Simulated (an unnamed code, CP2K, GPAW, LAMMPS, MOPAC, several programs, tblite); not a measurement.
## CsI (Fm-3m) from semi-empirical methods to plane-wave DFT

CsI (Fm-3m) from a database of computed structures, relaxed with r2SCAN in the unnamed code, was computed with several methods. The symmetry is Fm-3m (No. 225, cubic); a = 7.786 Å in the conventional setting, 58.99 Å³ an atom. Around Cs lie 6 I at 3.89 Å; around I lie 6 Cs at 3.89 Å. Spin-unpolarised throughout; all numbers are computed.

```
Cs I
1.0
     5.50938    0.00000    0.00000
     0.00000    7.78573    0.00000
     0.00000    0.00000    5.50099
Cs I
2 2
Cartesian
  0.0000 0.0000 1.3754
  2.7547 3.8929 4.1256
  0.0000 3.8929 1.3756
  2.7547 0.0000 4.1253
```

Gaps and times are for a single point on this cell; volume and bulk modulus come from each method's own relaxation or energy curve at fixed shape. Times are rough, from shared hosts (Arm Neoverse V1), and each method has its own mesh and cell size. A star marks a curve whose lowest point is an end point. PM6 (MOPAC), PM7 (MOPAC), GFN2-xTB (tblite) treat a cluster of cells at its zone centre, which samples few k points: where these miss a band edge, the gap comes out too large for that reason alone. Gaps from k meshes are read at a limited set of points (mesh, symmetry points, PBE's band edges), so each method's own least gap may be somewhat smaller. Force fields have no electrons; where one was fitted to this phase, its volume and modulus reflect the fit. xTB and the PM methods were fitted mostly to molecules, and can miss a solid's gap by electronvolts. Minimal bases can be far off for gaps. d marks a direct gap, i an indirect one (no mark: not told apart), a dash a value that wasn't computed or didn't pass its checks.

```csv
method,kind,gap (eV),own volume (Å³/atom),bulk modulus (GPa),atoms computed,processor time
ffield.eim (LAMMPS),force field,–,–,–,4,–
PM7 (MOPAC),semi-empirical,9.70,–,–,16,–
PM6 (MOPAC),semi-empirical,9.30,–,–,16,–
GFN2-xTB (tblite),tight binding,7.97,–,–,16,–
"light PBE (260 eV, its own mesh)",light plane-wave,3.90 d,–,–,4,3.1 s
PBE/SZV (CP2K),small basis,3.18 d,64.42*,–,4,–
PBE/DZVP (CP2K),small basis,3.89 d,60.81,9,4,–
PBE,semilocal,3.92 d,60.60,8,4,24 s
r2SCAN,semilocal,4.48 d,58.99,10,4,72 s
PBE/single zeta (GPAW),small basis,3.85 d,–,–,4,–
```

Against r2SCAN (4.48 eV) the nearest gap at the points sampled is that of PBE (-0.55 eV) and the farthest that of PM7 (MOPAC) (+5.22 eV). r2SCAN is only a yardstick of convenience: semilocal gaps usually lie below measured ones, which GLLB-SC and hybrids aim to mend.

Volumes against r2SCAN's: PBE/DZVP (CP2K) +3.1 %, PBE +2.7 %.

Runs without a result: GFN1-xTB (tblite) (single point), GLLB-SC (GPAW) (single point).

No spin-orbit coupling is included; it can move band edges with weight on the heavy atoms by tenths of an eV.
